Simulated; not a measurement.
Here is a calculation.

Contents of input.yaml:

```yaml
crystal:
  lattice:
    - [4.144, 0.0, 0.0]
    - [0.0, 4.144, 0.0]
    - [0.0, 0.0, 4.144]
  atoms:
    - { symbol: In, position: [0.0, 0.0, 0.0] }
    - { symbol: Ag, position: [0.5, 0.5, 0.0] }
    - { symbol: Ag, position: [0.5, 0.0, 0.5] }
    - { symbol: Ag, position: [0.0, 0.5, 0.5] }
hamiltonian:
  xc: pbesol
  pseudopotentials: { kind: paw, source: dft }
kpoints:
  mp_grid: { grid: [7, 7, 7] }
scf:
  occupations: { method: fermi_dirac, width: 0.05 }
output:
  forces: true
  stress: true
  eigenvalues: true
  write_density: true
  write_potential: true
  elf: true
  volumetric_format: npy
```

Potentials or basis: built-in PAW earlier set.

Command:

```bash
$ dft run input.yaml --threads 2 --pin off --max-ram 5632MiB --backend cpu --events-out ev --progress --plain --runs-dir out
```

Question: Predict the band gap on the k mesh.

Answer: None (metal or under the smearing width).

Question: Estimate the pressure.

Answer: -0.4 GPa.

Caveat: the PAW data sets come from PBE, with cores solved anew for the run's functional, which leaves a small shift of forces and pressure.

Cost: the PBEsol single point behind this (4 atoms in its input) needed 4.9 s of wall time on 2 threads of Arm Neoverse V2, with a peak memory of 0.47 GiB. The host was shared, so the time is rough. The program was a development build.
